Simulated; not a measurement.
The system is Cu2Te.

```xyz
6
Lattice="4.3040 0.0000 0.0000 -2.1520 3.7274 0.0000 0.0000 0.0000 8.5235" Properties=species:S:1:pos:R:3 pbc="T T T"
Te    0.0000    0.0000    6.2546
Te    0.0000    0.0000    2.2688
Cu    2.1520    1.2425    7.2283
Cu    0.0000    2.4849    7.2283
Cu    0.0000    2.4849    1.2952
Cu    2.1520    1.2425    1.2952
```

The cell is a database's computed one.

| Quantity | Value |
| --- | --- |
| Program | unnamed code |
| Task | relaxation of cell and atoms |
| Functional | PBEsol |
| Potentials or basis | JTH PAW |
| Cutoff | 1350 eV (not typed: the program's choice for these potentials) |
| k mesh | 7 × 7 × 3 |
| Occupations | fermi-dirac, width 0.05 eV |
| Spin | no spin polarisation |

At the start: volume 22.79 Å³/atom.

Task: Where does the relaxation end?

Result: It ends after 6 steps and the volume is 22.15 Å³/atom (-2.8 %); space group P6/mmm (No. 191, to 0.05 Å).

Step by step:
| step | energy change (eV) | largest force (eV/Å) | volume (Å³) |
| --- | --- | --- | --- |
| 1 | 0.0000 | 0.1829 | 136.74 |
| 2 | -0.0591 | 0.1329 | 134.15 |
| 3 | -0.0745 | 0.0527 | 131.98 |
| 4 | -0.0757 | 0.0173 | 132.67 |
| 5 | -0.0758 | 0.0002 | 132.90 |
| 6 | -0.0754 | 0.0002 | 132.90 |

Final structure:
```
Te Cu
1.0
     4.21679    0.00000    0.00000
    -2.10840    3.65185    0.00000
     0.00000    0.00000    8.63006
Te Cu
2 4
Cartesian
  0.0000 0.0000 6.3546
  0.0000 0.0000 2.2754
  2.1084 1.2173 7.3845
  0.0000 2.4346 7.3845
  0.0000 2.4346 1.2456
  2.1084 1.2173 1.2456
```

Caveat: the plane-wave basis is chosen anew once the cell has moved, so the energies of steps on either side of that aren't comparable; this functional lacks dispersion, which binds the layers, so the pressure and a relaxed spacing across them are unreliable.

Timing: the PBEsol cell relaxation behind this (6 atoms in its input) took 76 s of wall time on 2 threads of Intel Xeon Platinum 8488C (Sapphire Rapids), with a peak memory of 1.1 GiB. Launch command: `dft run input.yaml --threads 2 --pin off --max-ram 5632MiB --backend cpu --events-out ev --progress --plain --runs-dir out`. The host was shared, so the time is rough. The program was a development build.
